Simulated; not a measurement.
Ta₂C: pressure against volume, fitted

```yaml
crystal:
  lattice:
    - [3.10590, 0.00000, 0.00000]
    - [-1.55295, 2.68979, 0.00000]
    - [0.00000, 0.00000, 4.94640]
  atoms:
    - { symbol: Ta, position: [0.33333, 0.66667, 0.25201] }
    - { symbol: Ta, position: [0.66667, 0.33333, 0.74799] }
    - { symbol: C, position: [0.00000, 0.00000, 0.00000] }
```

Atom numbers follow the list: Ta1, Ta2, C3.

The cell comes from COD entry 8101059, which wasn't checked; take it as a given geometry.

No spin–orbit coupling, which matters for the heavy atoms here.

Method: DFT, LDA, all-electron LAPW, scalar-relativistic.

Sampling and basis: a Γ-centred 15×15×8 k mesh, Fermi–Dirac smearing of 0.03 eV, basis error target 1 meV/atom, no spin polarisation.

The cell is scaled evenly. Fractional coordinates are held (clamped ions).

| V (Å³/atom) | P (GPa) |
| --- | --- |
| 12.948 | 10.30 |
| 13.223 | 3.40 |
| 13.499 | -2.80 |
| 13.637 | -5.67 |
| 13.774 | -8.39 |
| 13.912 | -10.98 |
| 14.050 | -13.42 |
| 14.601 | -22.02 |

Problem. Fit a third-order Birch–Murnaghan curve to the pressures.

Solution. P = (3B0/2)(y^(7/2) − y^(5/2))[1 + (3/4)(B0′ − 4)(y − 1)] with y = (V0/V)^(2/3) fits within 0.01 GPa for V0 = 13.371 Å³/atom, B0 = 300.0 GPa and B0′ = 4.13.

Problem. Predict the pressure at the withheld volume, 14.325 Å³/atom.

Solution. There y = 0.9551, so the fit gives -17.95 GPa; the run gave -17.95 GPa.

Timing: 9 timed runs behind this (inputs of 3 atoms) took 2.8 to 3.5 min of wall time each (median 3.3 min), on one thread of Arm Neoverse V1 or Arm Neoverse V2. Launch command: `dft run input.yaml --threads 1 --pin off --max-ram 4096MiB --backend cpu --events-out ev --progress --plain --runs-dir out`. The hosts were shared with other jobs. The program was a development build.
